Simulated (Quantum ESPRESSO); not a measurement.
# TiW (Cmmm) in Quantum ESPRESSO: notebook, part 3 of 3

Quantum ESPRESSO 7.5. Earlier steps stand in the parts before.

### 4 Phonons, PBEsol, target pressure 10 GPa, at which the enthalpy is minimised

The input, pw.in:

```
&CONTROL
  calculation = 'scf'
  prefix = 'pwscf'
  outdir = './tmp'
  pseudo_dir = './pseudo'
  tprnfor = .true.
  tstress = .true.
  disk_io = 'low'
/
&SYSTEM
  ibrav = 0
  celldm(1) = 8
  nat = 2
  ntyp = 2
  ecutwfc = 56
  ecutrho = 448
  nbnd = 20
  occupations = 'smearing'
  smearing = 'mv'
  degauss = 0.01469973
/
&ELECTRONS
  conv_thr = 4d-10
  electron_maxstep = 120
  mixing_beta = 0.5
/
ATOMIC_SPECIES
W    183.8400 w_pbesol_v1.2.uspp.F.UPF
Ti    47.8670 ti_pbesol_v1.4.uspp.F.UPF
CELL_PARAMETERS alat
  0.3764630229636  -0.5325801764150   0.0000000000000
  0.3764630229636   0.5325801764150   0.0000000000000
  0.0000000000000   0.0000000000000   1.0554396311246
ATOMIC_POSITIONS crystal
W      0.5000000000    0.5000000000    0.5000000000
Ti     0.0000000000    0.0000000000    0.0000000000
K_POINTS automatic
7 7 4 0 0 0
```

The input, relax.in:

```
&CONTROL
  calculation = 'vc-relax'
  prefix = 'pwscf'
  outdir = './tmp'
  pseudo_dir = './pseudo'
  tprnfor = .true.
  tstress = .true.
  disk_io = 'low'
  nstep = 40
  forc_conv_thr = 0.0001
  etot_conv_thr = 1d-06
/
&SYSTEM
  ibrav = 0
  celldm(1) = 8
  nat = 2
  ntyp = 2
  ecutwfc = 56
  ecutrho = 448
  nbnd = 20
  occupations = 'smearing'
  smearing = 'mv'
  degauss = 0.01469973
/
&ELECTRONS
  conv_thr = 4d-10
  electron_maxstep = 120
  mixing_beta = 0.5
/
&IONS
  ion_dynamics = 'bfgs'
/
&CELL
  cell_dynamics = 'bfgs'
  press = 100
  press_conv_thr = 0.2
/
ATOMIC_SPECIES
W    183.8400 w_pbesol_v1.2.uspp.F.UPF
Ti    47.8670 ti_pbesol_v1.4.uspp.F.UPF
CELL_PARAMETERS alat
  0.3764630229636  -0.5325801764150   0.0000000000000
  0.3764630229636   0.5325801764150   0.0000000000000
  0.0000000000000   0.0000000000000   1.0554396311246
ATOMIC_POSITIONS crystal
W      0.5000000000    0.5000000000    0.5000000000
Ti     0.0000000000    0.0000000000    0.0000000000
K_POINTS automatic
7 7 4 0 0 0
```

The input, scf2.in:

```
&CONTROL
  calculation = 'scf'
  prefix = 'pwscf'
  outdir = './tmp'
  pseudo_dir = './pseudo'
  tprnfor = .true.
  tstress = .true.
  disk_io = 'low'
/
&SYSTEM
  ibrav = 0
  celldm(1) = 8
  nat = 2
  ntyp = 2
  ecutwfc = 56
  ecutrho = 448
  nbnd = 20
  occupations = 'smearing'
  smearing = 'mv'
  degauss = 0.01469973
/
&ELECTRONS
  conv_thr = 1d-13
  electron_maxstep = 120
  mixing_beta = 0.5
  startingpot = 'file'
  startingwfc = 'file'
/
ATOMIC_SPECIES
W    183.8400 w_pbesol_v1.2.uspp.F.UPF
Ti    47.8670 ti_pbesol_v1.4.uspp.F.UPF
CELL_PARAMETERS alat
  0.3626026564382  -0.5294196757537   0.0000000000000
  0.3626026564382   0.5294196757537   0.0000000000000
  0.0000000000000   0.0000000000000   1.0248779581079
ATOMIC_POSITIONS crystal
W      0.5000000000    0.5000000000    0.5000000000
Ti     0.0000000000    0.0000000000    0.0000000000
K_POINTS automatic
7 7 4 0 0 0
```

The input, ph.in:

```
phonons of TiW
&INPUTPH
  prefix = 'pwscf'
  outdir = './tmp'
  tr2_ph = 1d-18
  fildyn = 'dyn'
  niter_ph = 90
  alpha_mix(1) = 0.4
/
0.0000000000 0.0000000000 0.0000000000
```

The input, dynmat.in:

```
&INPUT
  fildyn = 'dyn'
  asr = 'crystal'
  filout = 'dynmat.disp'
  fileig = 'dynmat.eig'
/
```

Potentials or basis: GBRV 1.5 PBEsol.

The run is started by

```bash
$ OMP_NUM_THREADS=1 pw.x -in pw.in > pw.out
$ OMP_NUM_THREADS=1 pw.x -in relax.in > relax.out
$ OMP_NUM_THREADS=1 pw.x -in scf2.in > scf2.out
$ OMP_NUM_THREADS=1 ph.x -in ph.in > ph.out
$ OMP_NUM_THREADS=1 dynmat.x -in dynmat.in > dynmat.out
```

pw.out:

```text
This program is part of the open-source Quantum ESPRESSO suite
     for quantum simulation of materials; please cite
[... 9 lines left out ...]
     --------------------
     sticks:   dense  smooth     PW     G-vecs:    dense   smooth      PW
     Sum         917     467    143                34745    12243    2161

     Using Slab Decomposition

     bravais-lattice index     =            0
     lattice parameter (alat)  =       8.0000  a.u.
     unit-cell volume          =     216.6909 (a.u.)^3
     number of atoms/cell      =            2
     number of atomic types    =            2
     number of electrons       =        26.00
     number of Kohn-Sham states=           20
     kinetic-energy cutoff     =      56.0000  Ry
     charge density cutoff     =     448.0000  Ry
     scf convergence threshold =      4.0E-10
     mixing beta               =       0.5000
     number of iterations used =            8  plain     mixing
     Exchange-correlation= SLA  PW   PSX  PSC
                           (   1   4  10   8   0   0   0)

     celldm(1)=   8.000000  celldm(2)=   0.000000  celldm(3)=   0.000000
     celldm(4)=   0.000000  celldm(5)=   0.000000  celldm(6)=   0.000000

     crystal axes: (cart. coord. in units of alat)
               a(1) = (   0.376463  -0.532580   0.000000 )
               a(2) = (   0.376463   0.532580   0.000000 )
               a(3) = (   0.000000   0.000000   1.055440 )

     reciprocal axes: (cart. coord. in units 2 pi/alat)
               b(1) = (  1.328152 -0.938826  0.000000 )
               b(2) = (  1.328152  0.938826 -0.000000 )
               b(3) = ( -0.000000  0.000000  0.947472 )

     PseudoPot. # 1 for W  read from file:
     w_pbesol_v1.2.uspp.F.UPF
     Pseudo is Ultrasoft + core correction, Zval = 14.0
     Generated by new atomic code, or converted to UPF format
     Using radial grid of  923 points,  8 beta functions with:
                l(1) =   0
                l(2) =   0
                l(3) =   0
                l(4) =   1
                l(5) =   1
                l(6) =   2
                l(7) =   2
                l(8) =   3
     Q(r) pseudized with  6 coefficients,  rinner =    1.350   1.350   1.350
                                                       1.350   1.350   1.350
                                                       1.350

     PseudoPot. # 2 for Ti read from file:
     ti_pbesol_v1.4.uspp.F.UPF
     Pseudo is Ultrasoft + core correction, Zval = 12.0
     Generated by new atomic code, or converted to UPF format
     Using radial grid of  851 points,  6 beta functions with:
                l(1) =   0
                l(2) =   0
                l(3) =   1
                l(4) =   1
                l(5) =   2
                l(6) =   2
     Q(r) pseudized with  6 coefficients,  rinner =    1.000   1.000   1.000
                                                       1.000   1.000

     atomic species   valence    mass     pseudopotential
     W                14.00   183.84000     W ( 1.00)
     Ti               12.00    47.86700     Ti( 1.00)

      8 Sym. Ops., with inversion, found

   Cartesian axes

     site n.     atom                  positions (alat units)
         1        W      tau(   1) = (   0.3764630   0.0000000   0.5277198  )
         2        Ti     tau(   2) = (   0.0000000   0.0000000   0.0000000  )

     number of k points=    48  Marzari-Vanderbilt smearing, width (Ry)=  0.0147
                       cart. coord. in units 2pi/alat
        k(    1) = (   0.0000000   0.0000000   0.0000000), wk =   0.0102041
        k(    2) = (   0.0000000   0.0000000   0.2368681), wk =   0.0204082
        k(    3) = (   0.0000000   0.0000000  -0.4737362), wk =   0.0102041
        k(    4) = (   0.1897360   0.1341180   0.0000000), wk =   0.0408163
        k(    5) = (   0.1897360   0.1341180   0.2368681), wk =   0.0816327
        k(    6) = (   0.1897360   0.1341180  -0.4737362), wk =   0.0408163
[... 40 lines left out ...]
        k(   47) = (  -0.0000000  -0.8047078   0.2368681), wk =   0.0408163
        k(   48) = (  -0.0000000  -0.8047078  -0.4737362), wk =   0.0204082

     Dense  grid:    34745 G-vectors     FFT dimensions: (  36,  36,  60)

     Smooth grid:    12243 G-vectors     FFT dimensions: (  25,  25,  45)

     Check: negative core charge=   -0.000002

     Initial potential from superposition of free atoms

     starting charge      24.8996, renormalised to      26.0000

     negative rho (up, down):  6.645E-02 0.000E+00
     Starting wfcs are   23 randomized atomic wfcs

     Self-consistent Calculation

     iteration #  1     ecut=    56.00 Ry     beta= 0.50
     Davidson diagonalization with overlap
     ethr =  1.00E-02,  avg # of iterations =  2.5

     negative rho (up, down):  6.355E-02 0.000E+00

     total energy              =    -275.57083359 Ry
     estimated scf accuracy    <       4.55433859 Ry

     iteration #  2     ecut=    56.00 Ry     beta= 0.50
     Davidson diagonalization with overlap
     ethr =  1.00E-02,  avg # of iterations =  3.7
[... 132 lines left out ...]
     iteration # 17     ecut=    56.00 Ry     beta= 0.50
     Davidson diagonalization with overlap
     ethr =  1.05E-11,  avg # of iterations =  2.1

     negative rho (up, down):  6.723E-02 0.000E+00

     End of self-consistent calculation

          k = 0.0000 0.0000 0.0000 (  1525 PWs)   bands (ev):

   -55.5173 -38.2169 -19.7960 -19.3857 -19.1914 -14.4861 -14.3217 -14.2229
    10.1653  13.7752  15.7974  18.1658  18.3080  18.5094  19.3468  20.7555
    20.8105  20.8491  21.4333  23.4463

          k = 0.0000 0.0000 0.2369 (  1528 PWs)   bands (ev):

   -55.5172 -38.2178 -19.7748 -19.3838 -19.1914 -14.5248 -14.3264 -14.2228
    10.6938  13.8547  15.9416  17.8979  18.2640  18.4553  18.7321  20.4169
    20.7076  20.8223  21.2686  22.3277
[... 271 lines left out ...]
          k =-0.0000-0.8047-0.4737 (  1538 PWs)   bands (ev):

   -55.4155 -38.0739 -20.1693 -19.7853 -19.5810 -14.9054 -14.6089 -14.4258
    13.9977  15.0208  16.1964  16.4521  18.1137  19.0824  19.0944  19.7370
    22.0197  23.2849  23.5740  24.3995

     the Fermi energy is    17.8175 ev

!    total energy              =    -278.19600193 Ry
     estimated scf accuracy    <          1.4E-10 Ry
     smearing contrib. (-TS)   =      -0.00050210 Ry
     internal energy E=F+TS    =    -278.19549983 Ry

     The total energy is F=E-TS. E is the sum of the following terms:
     one-electron contribution =     -53.12375764 Ry
     hartree contribution      =      39.13511461 Ry
     xc contribution           =     -58.91632183 Ry
     ewald contribution        =    -205.29053497 Ry

     convergence has been achieved in  17 iterations

     negative rho (up, down):  6.723E-02 0.000E+00

     Forces acting on atoms (cartesian axes, Ry/au):

     atom    1 type  1   force =     0.00000000    0.00000000    0.00000000
     atom    2 type  2   force =     0.00000000    0.00000000    0.00000000

     Total force =     0.000000     Total SCF correction =     0.000000

     Computing stress (Cartesian axis) and pressure

     negative rho (up, down):  6.723E-02 0.000E+00
          total   stress  (Ry/bohr**3)                   (kbar)     P=      -54.39
  -0.00051521  -0.00000000   0.00000000          -75.79       -0.00        0.00
  -0.00000000  -0.00021415   0.00000000           -0.00      -31.50        0.00
   0.00000000   0.00000000  -0.00037983            0.00        0.00      -55.87

=------------------------------------------------------------------------------=
   JOB DONE.
=------------------------------------------------------------------------------=
```

relax.out:

```text
This program is part of the open-source Quantum ESPRESSO suite
     for quantum simulation of materials; please cite
[... 9 lines left out ...]
     --------------------
     sticks:   dense  smooth     PW     G-vecs:    dense   smooth      PW
     Sum         917     467    143                34745    12243    2161
[... 640 lines left out ...]
   0.00068137  -0.00000000   0.00000000          100.23       -0.00        0.00
  -0.00000000   0.00068059   0.00000000           -0.00      100.12        0.00
   0.00000000   0.00000000   0.00068056            0.00        0.00      100.11

=------------------------------------------------------------------------------=
   JOB DONE.
=------------------------------------------------------------------------------=
```

It took 12 min on 1 thread of Arm Neoverse V1, shared host; peak memory 0.29 GiB.

What came out:

```
Free energy                            : -3785.0311 eV
Relaxed volume                         : 14.93 Å³/atom
Relaxed cell                           : a = 2.717 Å, b = 2.717 Å, c = 4.339 Å, α = 90.00°, β = 90.00°, γ = 111.19°
Space group after relaxing (to 0.05 Å) : Cmmm (No. 65)
Pressure after relaxing                : 10.0 GPa
Band gap on the k mesh                 : none (metal or under the smearing width)
Highest phonon frequency at Γ          : 284 cm⁻¹
```

Step by step:
```csv
step,energy change (eV),largest force (eV/Å),pressure (GPa),volume (Å³)
1,0.0000,0.0000,-5.44,32.11
2,0.0393,0.0000,12.18,29.65
3,0.0190,0.0000,10.01,29.89
4,0.0145,0.0000,9.56,29.92
5,0.0172,0.0000,9.90,29.87
6,0.0180,0.0000,10.00,29.86
7,0.0182,0.0000,10.03,29.85
8,0.0181,0.0000,10.01,29.85
```

Final structure:
```xyz
2
Lattice="1.5350 -2.2413 0.0000 1.5350 2.2413 0.0000 0.0000 0.0000 4.3387" Properties=species:S:1:pos:R:3 pbc="T T T"
W     1.5350    0.0000    2.1694
Ti    0.0000    0.0000    0.0000
```

Phonon frequencies in cm⁻¹ (negative: imaginary):
| q point | frequencies |
| --- | --- |
| (0.000, 0.000, 0.000) | -7 -7 -7 157 231 284 |

Optical modes at Γ, degenerate ones joined:
```
cm⁻¹  components  symmetry  active in
 157           1       B3u         IR
 231           1       B2u         IR
 284           1       B1u         IR
```

Caveat: the k mesh is coarse; the mesh is thin for the phonons of a metal; the cell is more than 3 GPa from zero pressure, which shifts response properties.

### 5 The runs side by side

| cell | gap on the mesh (eV) | pressure (GPa) |
| --- | --- | --- |
| relaxed | none | 0.0 |
| relaxed to 5 GPa | none | 5.0 |
| relaxed to 10 GPa | none | 10.0 |

Alike in all rows: task phonons; level PBEsol; potentials or basis GBRV 1.5 PBEsol; no spin polarisation; k mesh 7 × 7 × 4; cutoff (eV) 762; smearing cold 0.2 eV.

Caveats: the mesh is thin for the phonons of a metal; the cell is more than 3 GPa from zero pressure, which shifts response properties (some runs).

Total energies depend on the potentials used, so only differences within one code and one set of settings carry meaning.
